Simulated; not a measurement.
TiAu:

```
CELL_PARAMETERS angstrom
4.61507 0.00000 0.00000
0.00000 2.95519 0.00000
0.00000 0.00000 4.94751
ATOMIC_POSITIONS crystal
Au 0.75000 0.50000 0.67589
Au 0.25000 0.50000 0.32411
Ti 0.75000 0.00000 0.17981
Ti 0.25000 0.00000 0.82019
```

The cell is a database's computed one.

Base run:

- Program: an electronic-structure code
- Functional: PBE
- Potentials or basis: built-in PAW
- Cutoff: 420 eV (not typed: the program's choice for these potentials)
- k mesh: 5 × 7 × 5
- Occupations: fermi-dirac, width 0.05 eV
- Spin: spin-orbit coupling, no magnetisation

Its results: band gap on the k mesh none (metal or under the smearing width); pressure -0.1 GPa; largest force 0.305 eV/Å.

Q: The run is repeated on the same cell with these changes: functional from PBE to PBEsol. What comes out?

A: Band gap on the k mesh none (metal or under the smearing width); pressure -6.7 GPa; largest force 0.359 eV/Å.

PBEsol binds more tightly than PBE, so the same cell stands under less pressure.

Caveats: the PAW data sets come from PBE, with cores solved anew for the run's functional, which leaves a small shift of forces and pressure (some runs).

Wall time of the runs with 4 atoms in the input: PBE band structure with spin-orbit coupling, 84 s; PBEsol band structure with spin-orbit coupling, 87 s. They ran on 2 threads of Intel Xeon Platinum 8259CL (Skylake/Cascade Lake). This isn't a like-for-like benchmark. The hosts were shared with other jobs. The program was a development build.
